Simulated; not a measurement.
**CuCl: how well frozen cores do**

The same cell of CuCl is computed with all-electron LAPW, PAW on the default files and datasets made for this crystal, to set the results side by side.

Computed with an electronic-structure code (DFT PBE, scalar-relativistic, unless a step's input says otherwise).

## (1) Starting point

The structure is hexagonal, space group P6_3mc (No. 186). Conventional cell: a = 3.910 Å, b = 3.910 Å, c = 6.420 Å, α = 90.00°, β = 90.00°, γ = 120.00°. Cu (site symmetry 3m) is surrounded by 4 Cl at 2.38 to 2.47 Å. Cl (site symmetry 3m) is surrounded by 4 Cu at 2.38 to 2.47 Å.

Structure file:

```cif
data_structure
_symmetry_space_group_name_H-M 'P 1'
_symmetry_Int_Tables_number 1
_cell_length_a 3.9100
_cell_length_b 3.9100
_cell_length_c 6.4200
_cell_angle_alpha 90.000
_cell_angle_beta 90.000
_cell_angle_gamma 120.000
_cell_volume 85.00
loop_
_atom_site_label
_atom_site_type_symbol
_atom_site_fract_x
_atom_site_fract_y
_atom_site_fract_z
_atom_site_occupancy
Cu1 Cu 0.33333 0.66667 0.00000 1
Cu2 Cu 0.66667 0.33333 0.50000 1
Cl1 Cl 0.33333 0.66667 0.38500 1
Cl2 Cl 0.66667 0.33333 0.88500 1
```

Structure: COD 9008865, as refined from experiment and not relaxed.

Atoms are numbered in the order of the input: Cu1, Cu2, Cl3, Cl4.

## (2) All-electron LAPW

The input, input.yaml:

```yaml
crystal:
  lattice:
    - [3.9100002906, 0.0, 0.0]
    - [-1.9550001453, 3.3861595805, 0.0]
    - [0.0, 0.0, 6.42]
  atoms:
    - { symbol: Cu, position: [0.3333333333, 0.6666666667, 0.0] }
    - { symbol: Cu, position: [0.6666666667, 0.3333333333, 0.5] }
    - { symbol: Cl, position: [0.3333333333, 0.6666666667, 0.385] }
    - { symbol: Cl, position: [0.6666666667, 0.3333333333, 0.885] }
kpoints:
  mp_grid: { grid: [12, 12, 7] }
  band_path:
    path:
      - [0.0, 0.0, 0.0]
      - [0.5, 0.0, 0.0]
      - [0.3333333333, 0.3333333333, 0.0]
      - [0.0, 0.0, 0.0]
      - [0.0, 0.0, 0.5]
      - [0.5, 0.0, 0.5]
      - [0.3333333333, 0.3333333333, 0.5]
      - [0.0, 0.0, 0.5]
      - [0.5, 0.0, 0.5]
    npoints: 8
scf:
  occupations: { method: fermi_dirac, width: 0.03 }
hamiltonian:
  xc: pbe
  pseudopotentials: { kind: all_electron, lapw: { basis_error: 0.0005 } }
output:
  forces: true
  stress: true
  eigenvalues: true
  populations: true
  dos: { projected: true, de: 0.2, e_range: [-14, 8] }
```

Run with:

```
dft run input.yaml --threads 1 --pin off --max-ram 3072MiB --backend cpu --events-out ev --progress --plain --runs-dir out
```

Output:

```text
Cu: projections on atomic orbitals take those of the free atom 1s2 2s2 2p6 3s2 3p6 3d10 4s1, of charge +0.00 (hamiltonian.pseudopotentials.projection_atoms)
Cl: projections on atomic orbitals take those of the free atom 1s2 2s2 2p6 3s2 3p5, of charge +0.00 (hamiltonian.pseudopotentials.projection_atoms)
LAPW: plane waves up to 8.865 Å⁻¹, error target 5.0e-4 eV per atom; small_component_spin mean_spin; Cl in spheres of 1.065 Å, 15 of its electrons in bands, Dirac shells []; Cu in spheres of 1.310 Å, 19 of its electrons in bands, Dirac shells []
Engine: dft
Pseudopotentials: kind: all_electron
Pseudopotential: Cu, LAPW, valence charge 19, Koelling and Harmon's equation, gaussian nucleus
Pseudopotential: Cl, LAPW, valence charge 15, Koelling and Harmon's equation, gaussian nucleus
Functional definition: PBE
  parameter kappa = 0.804
  parameter beta = 0.06672455060314922
  exchange = pbe_x(kappa = kappa, mu = beta*pi^2/3)
  correlation = pbe_c(beta = beta)
Crystal: 4 atoms, lattice volume = 85.000 Å³
Basis set: ecut = 299.4524762939519 eV, 1003 PW (Γ), exchange–correlation at level 2
Bands: 41, of which v1, the nominal top of the filled ones, is band 34 counted from 1 (33 counted from 0)
Symmetry: 12 space group operations
Space group: P63mc (ITA 186), of the structure as read, at distance tolerance 4.4e-5 Å
k-points: 76 of 1008 (time reversal used)
Non-local potential: Cu, projectors of the file, none
Non-local potential: Cl, projectors of the file, none
Initial density: superposition of atomic densities (chi_scale 0.1, normalization cell, long waves kept (reshape's long-wave potential 0.00 eV rms))
Initial wavefunctions: plane waves of lowest kinetic energy (no species holds an atomic orbital)
Functional: x = pbe(κ = 0.804, μ = 0.2195149727645171), c = pbe(β = 0.06672455060314922)
iter 1 solved again at ethr=1.01e-3 eV; its pass at ethr=1.00e-1 eV (dr2=6.88e-1 eV) is discarded
SCF iter   1: F=—  HF=-115186.507564 eV  |F-HF|=—  |Δ(HF+E_count)|=         —  Δρ=2.28e-2  dr2=6.91e-1  ethr=1.01e-3  ⟨swp⟩=2.0  Hψ=21175  notcnv=0
preconditioner: auto → Resta (q_TF=auto, 2.629 Å⁻¹)  ε∞=7.7  [insulator: Δε(μ)=0.123 eV  Ē_g=9.359 eV  σ=0.030 eV  W_gap=0.52  n_scr=22 (ndim 8)  ℏωp=24.2 eV  f_vac=0.200  D(μ)=0.18/eV (n_scr^D=0)  ε∞_Penn≈7.7]
SCF iter   2: F=—  HF=-115186.567430 eV  |F-HF|=—  |Δ(HF+E_count)|=   5.99e-2  Δρ=9.80e-3  dr2=1.18e-1  ethr=1.01e-3  ⟨swp⟩=3.0  Hψ=10553  notcnv=0
SCF iter   3: F=—  HF=-115186.128306 eV  |F-HF|=—  |Δ(HF+E_count)|=   4.39e-1  Δρ=9.55e-3  dr2=1.22e-1  ethr=1.74e-4  ⟨swp⟩=3.0  Hψ=10280  notcnv=0
SCF iter   4: F=—  HF=-115186.107317 eV  |F-HF|=—  |Δ(HF+E_count)|=         —  Δρ=3.97e-3  dr2=2.19e-2  ethr=1.74e-4  ⟨swp⟩=2.0  Hψ=9500  notcnv=0
the basis was enlarged: its passes take 801.2 KiB over the memory plan, 1 of 1 planned eigensolver slots
iter 5 solved again at ethr=1.97e-6 eV; its pass at ethr=3.22e-5 eV (dr2=1.34e-3 eV) is discarded
SCF iter   5: F=—  HF=-115186.111579 eV  |F-HF|=—  |Δ(HF+E_count)|=   4.26e-3  Δρ=1.07e-3  dr2=1.34e-3  ethr=1.97e-6  ⟨swp⟩=2.0  Hψ=15885  notcnv=0
SCF iter   6: F=—  HF=-115186.111614 eV  |F-HF|=—  |Δ(HF+E_count)|=   3.52e-5  Δρ=3.28e-4  dr2=1.69e-4  ethr=1.97e-6  ⟨swp⟩=3.0  Hψ=9617  notcnv=0
SCF iter   7: F=—  HF=-115186.111995 eV  |F-HF|=—  |Δ(HF+E_count)|=   3.82e-4  Δρ=7.91e-5  dr2=6.49e-6  ethr=2.49e-7  ⟨swp⟩=3.0  Hψ=10300  notcnv=0
SCF iter   8: F=—  HF=-115186.112015 eV  |F-HF|=—  |Δ(HF+E_count)|=   1.99e-5  Δρ=2.74e-5  dr2=1.13e-6  ethr=9.54e-9  ⟨swp⟩=3.0  Hψ=10281  notcnv=0
SCF iter   9: F=—  HF=-115186.112016 eV  |F-HF|=—  |Δ(HF+E_count)|=   6.44e-7  Δρ=1.09e-5  dr2=1.82e-7  ethr=1.65e-9  ⟨swp⟩=3.0  Hψ=9435  notcnv=0
SCF iter  10: F=-115186.112016 eV  HF=-115186.112016 eV  |F-HF|=7.74e-9  |Δ(HF+E_count)|=   1.42e-8  Δρ=2.63e-6  dr2=9.72e-9  ethr=2.67e-10  ⟨swp⟩=3.0  Hψ=9996  notcnv=0
SCF 1 converged in 10 iterations: F = -115186.112016 eV  dr2 = 9.72e-9
NSCF: frozen V_eff on 65 k-points
SCF converged after 10 iterations
Free energy (F): -115186.112016 eV
Harris-Foulkes:  -115186.112016 eV  (|F-HF|=7.74e-9)
Internal energy: -115186.112014 eV  (E = F + TS)
E sigma→0 (E₀):  -115186.112015 eV
Entropy (-TS):   -0.000002 eV (-0.001 meV/atom)
Fermi energy:    7.080837 eV
--- Per-component energies (eV) ---
  E_band       = -4175.327793
  E_kinetic    = 116858.985761
  E_xc         = -5217.220154
  E_electrostatic = -226827.877621  (all electrons and nuclei)
  E_smearing   = -0.000002  (= −TS)
  E_closure    = 0.000000  (closes the sum)
  E_atoms      = -115173.518009  (free atoms, spherical and without spin; not in F)
  Σ components = -115186.112016   (vs F -115186.112016, Δ=0.00e0)
  Basis errors (estimates in eV, not in F): energy 2.3e-4 per atom: plane waves 2.1e-4 (1.2e-4 summed), levels above the bands 5.8e-100, relativity 6.9e-8, radial functions 2.1e-5, core shells 2.5e-11; eigenvalues (radial functions only) 6.2e-7; not estimated: angular momenta, meshes, grids; target (lapw.basis_error) 5.0e-4; muffin-tin radii Cl 1.065 Å, Cu 1.310 Å
--- Forces (eV/Å), atoms counted from 1 ---
  atom   1  Cu    -0.00000000     0.00000000     0.04455210
  atom   2  Cu     0.00000000    -0.00000000     0.04455210
  atom   3  Cl     0.00000000     0.00000000    -0.04455064
  atom   4  Cl     0.00000000    -0.00000000    -0.04455064
  max |Σ_I F_I| component: 2.90e-6 eV/Å
--- Stress (GPa, compression-positive) ---
       -2.266115       0.000000       0.000000
       -0.000000      -2.266115       0.000000
        0.000000       0.000000      -2.688088
  P = ⅓ Tr σ = -2.4068 GPa (-24.068 kbar)
--- Band table (eV; the first three rows and the last of 76) ---
  k-point 0: bands = ["-240.7021", "-240.7021", "-179.6262", "-179.6262", "-179.6262", "-179.6262", "-179.6184", "-179.6184", "-104.0874", "-104.0874", "-61.5195", "-61.5195", "-61.5195", "-61.5195", "-61.5167", "-61.5164", "-9.9152", "-9.5519", "0.6385", "2.0370", "2.0370", "2.0921", "2.0921", "2.2783", "5.4289", "5.4289", "5.6037", "5.6037", "5.6710", "6.4080", "6.4080", "6.6062", "6.8266", "6.8266", "7.2687", "9.3418", "13.3102", "13.4183", "13.4183", "13.6105", "14.3409"]
  k-point 1: bands = ["-240.7021", "-240.7021", "-179.6262", "-179.6262", "-179.6262", "-179.6262", "-179.6184", "-179.6184", "-104.0874", "-104.0874", "-61.5195", "-61.5195", "-61.5195", "-61.5195", "-61.5167", "-61.5164", "-9.8982", "-9.5710", "0.7019", "2.0392", "2.0392", "2.0888", "2.0888", "2.1669", "5.4397", "5.4397", "5.5980", "5.5980", "5.7132", "6.4256", "6.4256", "6.5007", "6.8036", "6.8036", "7.5145", "9.3290", "13.1449", "13.3983", "13.4299", "13.4299", "14.2479"]
  k-point 2: bands = ["-240.7021", "-240.7021", "-179.6262", "-179.6262", "-179.6262", "-179.6262", "-179.6184", "-179.6184", "-104.0874", "-104.0874", "-61.5195", "-61.5195", "-61.5195", "-61.5195", "-61.5166", "-61.5164", "-9.8501", "-9.6237", "0.8859", "1.8817", "2.0456", "2.0456", "2.0799", "2.0799", "5.4691", "5.4691", "5.5798", "5.5798", "5.8283", "6.3323", "6.4773", "6.4773", "6.7400", "6.7400", "8.0330", "9.2580", "12.7869", "12.9518", "13.4802", "13.4802", "14.0285"]
  k-point 75: bands = ["-240.7021", "-240.7021", "-179.6262", "-179.6262", "-179.6262", "-179.6262", "-179.6184", "-179.6184", "-104.0874", "-104.0874", "-61.5197", "-61.5197", "-61.5197", "-61.5197", "-61.5165", "-61.5165", "-9.4468", "-9.4468", "0.8189", "0.8189", "1.3784", "1.4705", "2.2220", "2.2220", "5.3351", "5.3679", "5.5832", "5.5832", "5.7750", "5.7869", "5.7869", "5.8064", "6.0879", "6.0879", "11.0144", "11.0144", "12.3158", "12.7066", "12.7066", "12.7212", "15.9403"]
--- Löwdin populations: 4 sites ---
  site symbol       q [e]
     0     Cu     28.4110
     1     Cu     28.4110
     2     Cl     17.4510
     3     Cl     17.4510
  spilling = 0.003000 (of n_electrons = 92.000000)
```

Run time: 80 s. Hardware: 1 thread, shared host.

This run gives: pressure -2.41 GPa; gap 0.44 eV, direct at Γ; largest force 0.045 eV/Å.

At the corners of the path (eV, zero at the valence-band top):

| point | band 31 | band 32 | band 33 | band 34 | band 35 | band 36 | band 37 |
| --- | --- | --- | --- | --- | --- | --- | --- |
| Γ | -0.42 | -0.22 | 0.00 | 0.00 | 0.44 | 2.52 | 6.48 |
| M | -0.98 | -0.98 | -0.56 | -0.56 | 3.18 | 3.87 | 4.74 |
| K | -0.96 | -0.95 | -0.76 | -0.76 | 4.40 | 4.40 | 4.70 |
| Γ | -0.42 | -0.22 | 0.00 | 0.00 | 0.44 | 2.52 | 6.48 |
| A | -0.22 | -0.22 | -0.22 | -0.22 | 2.02 | 2.02 | 5.69 |
| L | -0.78 | -0.78 | -0.76 | -0.76 | 3.25 | 3.25 | 5.11 |
| H | -1.04 | -1.04 | -0.74 | -0.74 | 4.17 | 4.17 | 5.70 |
| A | -0.22 | -0.22 | -0.22 | -0.22 | 2.02 | 2.02 | 5.69 |
| L | -0.78 | -0.78 | -0.76 | -0.76 | 3.25 | 3.25 | 5.11 |

States per cell, counted by energy window (eV from the valence-band top, on a grid of 0.20 eV):

| from | to | total | Cu 3d | Cl 3p | Cu 4s |
| --- | --- | --- | --- | --- | --- |
| -7 | -6 | 1.02 | 0.03 | 0.81 | 0.17 |
| -6 | -5 | 4.77 | 0.32 | 3.93 | 0.45 |
| -5 | -4 | 6.21 | 0.91 | 5.22 | 0.02 |
| -4 | -3 | 0.00 | 0.00 | 0.00 | 0.00 |
| -3 | -2 | 0.00 | 0.00 | 0.00 | 0.00 |
| -2 | -1 | 10.67 | 10.42 | 0.10 | 0.04 |
| -1 | 0 | 9.32 | 8.09 | 1.03 | 0.04 |
| 0 | 1 | 0.03 | 0.01 | 0.01 | 0.01 |
| 1 | 2 | 0.22 | 0.01 | 0.03 | 0.14 |
| 2 | 3 | 0.74 | 0.01 | 0.11 | 0.49 |
| 3 | 4 | 2.08 | 0.02 | 0.28 | 1.19 |
| 4 | 5 | 1.41 | 0.01 | 0.16 | 0.56 |

[end of part 1 of 2]

Hardware used for the timed runs behind this: one thread of Arm Neoverse V1 (where recorded). Some machines were shared, and the program was a development build.
